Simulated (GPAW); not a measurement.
**Nb3Au in GPAW: the effect of potentials**

Crystal: Nb3Au.

```xyz
8
Lattice="5.2150 0.0000 0.0000 0.0000 5.2150 0.0000 0.0000 0.0000 5.2150" Properties=species:S:1:pos:R:3 pbc="T T T"
Au    2.6075    2.6075    2.6075
Au    0.0000    0.0000    0.0000
Nb    0.0000    2.6075    1.3037
Nb    0.0000    2.6075    3.9112
Nb    2.6075    1.3037    0.0000
Nb    3.9112    0.0000    2.6075
Nb    2.6075    3.9112    0.0000
Nb    1.3037    0.0000    2.6075
```

Alike in all runs:

| Property | Result |
| --- | --- |
| Program | GPAW 26.7.0 |
| Task | single point |
| Functional | LDA |
| Cutoff | 600 eV |
| Basis | pw |
| k mesh | 5 × 5 × 5 |
| Occupations | fermi-dirac, width 0.05 eV |
| Spin | no spin polarisation |

```csv
potentials,pressure (GPa)
GPAW stock,-8.4
"GPAW stock, other valence",?
PAW data sets made by gpaw-setup for the functional,-8.4
JTH PAW 2.0,-8.6
```

**Question.** What does the run with potentials GPAW stock, other valence give?

**Answer.** Pressure -6.9 GPa.

Caveats: with these Cu and Au data sets, volumes or pressures lay over 1.5 % or 2 GPa off other programs in two to four cells of ten (some runs); the program truncates these outside data sets (some runs).

The runs don't all hold the same shells in valence.

Runs at the PBE level aren't shown here.

Cost: 4 timed runs behind this (LDA single point; inputs of 8 atoms) took 2 to 3.1 min of wall time each, on one thread of Arm Neoverse V1. The hosts were shared, so the times are rough.
